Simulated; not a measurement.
Trends among crystals of one structure type (Fm-3m)

All 4 crystals share space group Fm-3m (No. 225) and the same kinds of sites, 2 atoms in the primitive cell. They are database entries and needn't be the stable phases. The set is a selection: crystals with gaps under 0.25 eV or edges off the refined points were left out. Cells are relaxed by PAW under the functional.

Quantity: Kohn-Sham band edges (the gap between refined extrema, the direct gap on the fine mesh). Level: PBEsol, all-electron LAPW, scalar-relativistic.

| crystal | cell (conventional) | fine k mesh | smearing (eV) | gap (eV) | least direct gap (eV) | electron conductivity mass (mₑ) | ε∞ without local fields (PAW) |
| --- | --- | --- | --- | --- | --- | --- | --- |
| LiH | a = 3.981 Å | 16×16×16 | none | 2.73 | 2.73 | 0.267 | 4.81 |
| RbH | a = 5.924 Å | 12×12×12 | none | 2.69 | 2.69 | 0.457 | 3.11 |
| CsH | a = 6.250 Å | 12×12×12 | none | 2.06 | 2.06 | 0.437 | 3.51 |
| CsI | a = 7.638 Å | 10×10×10 | none | ? | ? | ? | ? |

**Question.** What did the calculation give for CsI?

**Answer.** gap = 3.91 eV, least direct gap = 3.91 eV, electron conductivity mass = 0.333 mₑ, ε∞ without local fields (PAW) = 3.26.

Keep in mind: semilocal gaps are low, and light masses and ε∞ follow the gap; no spin-orbit coupling on heavy atoms (RbH, CsH, CsI).

Cost: 12 timed runs behind this (inputs of 2 atoms) took 1.5 to 64 s of wall time each (median 12 s), on one thread of various AMD EPYC, Arm Neoverse and Intel Xeon processors. Launch command: `dft run input.yaml --threads 1 --pin off --max-ram 3072MiB --backend cpu --events-out ev --progress --plain --runs-dir out`. The hosts were shared, so the times are rough. The program was a development build.
